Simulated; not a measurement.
Structure: RhI3 (C2/m) from a database structure, at its r2SCAN+rVV10 minimum. The symmetry is C2/m (No. 12, monoclinic); conventional cell a = 6.799 Å, b = 11.774 Å, c = 6.836 Å, β = 107.9°, 32.55 Å³ an atom. Around Rh lie 6 I at 2.67–2.68 Å; around I lie 2 Rh at 2.67 Å; around I lie 2 Rh at 2.68 Å.

```cif
data_structure
_symmetry_space_group_name_H-M 'P 1'
_symmetry_Int_Tables_number 1
_cell_length_a 6.7978
_cell_length_b 6.7978
_cell_length_c 6.8365
_cell_angle_alpha 98.829
_cell_angle_beta 98.829
_cell_angle_gamma 119.991
_cell_volume 260.41
loop_
_atom_site_label
_atom_site_type_symbol
_atom_site_fract_x
_atom_site_fract_y
_atom_site_fract_z
_atom_site_occupancy
Rh1 Rh 0.83338 0.16662 0.00000 1
Rh2 Rh 0.16662 0.83338 0.00000 1
I1 I 0.92328 0.57084 0.23089 1
I2 I 0.07672 0.42916 0.76911 1
I3 I 0.42916 0.07672 0.76911 1
I4 I 0.57084 0.92328 0.23089 1
I5 I 0.21876 0.21876 0.23398 1
I6 I 0.78124 0.78124 0.76602 1
```

The questions ask for values computed with an electronic-structure code on this geometry. Calculated for a static, non-magnetic cell.

Given (4×4×4 mesh): PBE gives an indirect gap of 0.96 eV, from Y to Γ; the least direct gap is 1.02 eV at Y. A second conduction valley, at M, lies only 12 meV higher, so their order isn't settled.

Question: What does r2SCAN give for the gap (4×4×4 mesh)?

Answer: r2SCAN gives an indirect gap of 1.21 eV, from Y to Γ; the least direct gap is 1.27 eV at Y. A second conduction valley, at M, lies only 34 meV higher, so their order isn't settled. The gap differs by +0.25 eV from PBE's.

Question: What does HSE06 give for the gap (4×4×2 mesh)?

Answer: With HSE06 the valence top lies at Y and the conduction bottom at Γ, 1.97 eV higher; the smallest vertical gap, at Y, is 2.01 eV. A second conduction valley, at M, lies only 11 meV higher, so their order isn't settled. The gap differs by +1.01 eV from PBE's.

Question: Estimate the gap with PBE0 on 4×4×2.

Answer: PBE0 gives an indirect gap of 2.67 eV, from Y to M; the least direct gap is 2.69 eV at Y. A second conduction valley, at Γ, lies only 5 meV higher, so their order isn't settled. The gap differs by +1.71 eV from PBE's.

Question: Roughly how does the cost of the PBE0 run (4×4×2) compare with r2SCAN's (4×4×4)?

Answer: About 13 times as much (30 core-minutes against 2.3 core-minutes, on 4 threads of Arm Neoverse N1, on a shared host).

No spin-orbit coupling is included; it can move band edges with weight on the heavy atoms by tenths of an eV.

The meshes of the hybrids are coarse, so their gaps aren't converged to the digits shown.
